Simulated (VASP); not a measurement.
Write the native input for VASP 6.6.1 that does the following.

| Property | Result |
| --- | --- |
| Task | band structure |
| Functional | LDA |
| Potentials or basis | VASP PAW LDA potentials, release 64 (S, Ga_d) |
| Cutoff | 520 eV |
| k mesh | 12 × 12 × 1 |
| Occupations | gaussian, width 0.03 eV |
| Spin | no spin polarisation |
| Dipole correction | yes |
| Further INCAR settings | ALGO = Fast; EDIFF = 1e-06; NBANDS = 27 |

The structure of GaS lies in POSCAR:

```
GaS                                     
1.0
    3.5891713140      0.0000000000      0.0000000000
   -1.7945856570      3.1083135339      0.0000000000
    0.0000000000      0.0000000000     22.6500000000
  S               Ga            
     2     2
Direct
     0.3333333300000021    0.6666666699999979    0.3975435693562162
     0.3333333300000021    0.6666666699999979    0.6024564306437838
     0.6666666699999979    0.3333333300000021    0.4458841950503967
     0.6666666699999979    0.3333333300000021    0.5541158049496033
```

One way to write it, as run:

INCAR

```
SYSTEM = GaS
ALGO = Fast
DIPOL = 0.5 0.5 0.500
EDIFF = 1E-6
ENCUT = 520
GGA = CA
IDIPOL = 3
ISIF = 2
ISMEAR = 0
KPAR = 2
LASPH = .TRUE.
LCHARG = .FALSE.
LDIPOL = .TRUE.
LREAL = .FALSE.
LVACPOTAV = .TRUE.
LVHAR = .TRUE.
LWAVE = .FALSE.
NBANDS = 27
NELM = 80
PREC = Accurate
SIGMA = 0.03
```

KPOINTS

```
k-points
0
G
  12 12 1
  0 0 0
```

KPOINTS_OPT

```
explicit points
67
Reciprocal
 0.0000000000  0.0000000000  0.0000000000 1
 0.0357142900  0.0000000000  0.0000000000 1
 0.0714285700  0.0000000000  0.0000000000 1
 0.1071428600  0.0000000000  0.0000000000 1
 0.1428571400  0.0000000000  0.0000000000 1
 0.1785714300  0.0000000000  0.0000000000 1
 0.2142857100  0.0000000000  0.0000000000 1
 0.2500000000  0.0000000000  0.0000000000 1
 0.2857142900  0.0000000000  0.0000000000 1
 0.3214285700  0.0000000000  0.0000000000 1
 0.3571428600  0.0000000000  0.0000000000 1
 0.3928571400  0.0000000000  0.0000000000 1
 0.4285714300  0.0000000000  0.0000000000 1
 0.4642857100  0.0000000000  0.0000000000 1
 0.5000000000  0.0000000000  0.0000000000 1
 0.4791666700  0.0416666700  0.0000000000 1
 0.4583333300  0.0833333300  0.0000000000 1
 0.4375000000  0.1250000000  0.0000000000 1
 0.4166666700  0.1666666700  0.0000000000 1
 0.3958333300  0.2083333300  0.0000000000 1
 0.3750000000  0.2500000000  0.0000000000 1
 0.3541666700  0.2916666700  0.0000000000 1
 0.3333333300  0.3333333300  0.0000000000 1
 0.3137254900  0.3137254900  0.0000000000 1
 0.2941176500  0.2941176500  0.0000000000 1
 0.2745098000  0.2745098000  0.0000000000 1
 0.2549019600  0.2549019600  0.0000000000 1
 0.2352941200  0.2352941200  0.0000000000 1
 0.2156862700  0.2156862700  0.0000000000 1
 0.1960784300  0.1960784300  0.0000000000 1
 0.1764705900  0.1764705900  0.0000000000 1
 0.1568627500  0.1568627500  0.0000000000 1
 0.1372549000  0.1372549000  0.0000000000 1
 0.1176470600  0.1176470600  0.0000000000 1
 0.0980392200  0.0980392200  0.0000000000 1
 0.0784313700  0.0784313700  0.0000000000 1
 0.0588235300  0.0588235300  0.0000000000 1
 0.0392156900  0.0392156900  0.0000000000 1
 0.0196078400  0.0196078400  0.0000000000 1
 0.0000000000  0.0000000000  0.0000000000 1
 0.0000000000  0.0000000000  0.0000000000 1
 0.0068468500 -0.0034234200  0.0000000000 1
-0.0068468500  0.0034234200  0.0000000000 1
 0.0199699700 -0.0099849800  0.0000000000 1
-0.0199699700  0.0099849800  0.0000000000 1
-0.0000000000  0.0059295400  0.0000000000 1
 0.0000000000 -0.0059295400  0.0000000000 1
-0.0000000000  0.0172945000  0.0000000000 1
 0.0000000000 -0.0172945000  0.0000000000 1
 0.5000000000  0.0000000000  0.0000000000 1
 0.5068468500 -0.0034234200  0.0000000000 1
 0.4931531500  0.0034234200  0.0000000000 1
 0.5199699700 -0.0099849800  0.0000000000 1
 0.4800300300  0.0099849800  0.0000000000 1
 0.5000000000  0.0059295400  0.0000000000 1
 0.5000000000 -0.0059295400  0.0000000000 1
 0.5000000000  0.0172945000  0.0000000000 1
 0.5000000000 -0.0172945000  0.0000000000 1
 0.3333333300  0.3333333300  0.0000000000 1
 0.3401801800  0.3299099100  0.0000000000 1
 0.3264864800  0.3367567500  0.0000000000 1
 0.3533033000  0.3233483500  0.0000000000 1
 0.3133633600  0.3433183100  0.0000000000 1
 0.3333333300  0.3392628700  0.0000000000 1
 0.3333333300  0.3274037900  0.0000000000 1
 0.3333333300  0.3506278300  0.0000000000 1
 0.3333333300  0.3160388300  0.0000000000 1
```

Potentials or basis: VASP PAW LDA potentials, release 64 (S, Ga_d).

Run with:

```bash
$ cat potpaw_LDA.64/S/POTCAR potpaw_LDA.64/Ga_d/POTCAR > POTCAR
$ mpirun -np 2 vasp_std > vasp.out
```

Results of the run:

```json
{
  "Largest force": "0.372 eV/Å",
  "Band gap on the k mesh": "2.45 eV, indirect (least direct gap 2.58 eV)",
  "Band gap along the path": "2.45 eV, indirect (least direct gap 2.58 eV)",
  "Ionisation potential of the upper face": "6.47 eV"
}
```

Run time: 2.6 min on 2 MPI ranks on Intel(R) Xeon(R) 6975P-C (Granite Rapids), on a shared host, peak memory 0.37 GiB a rank.
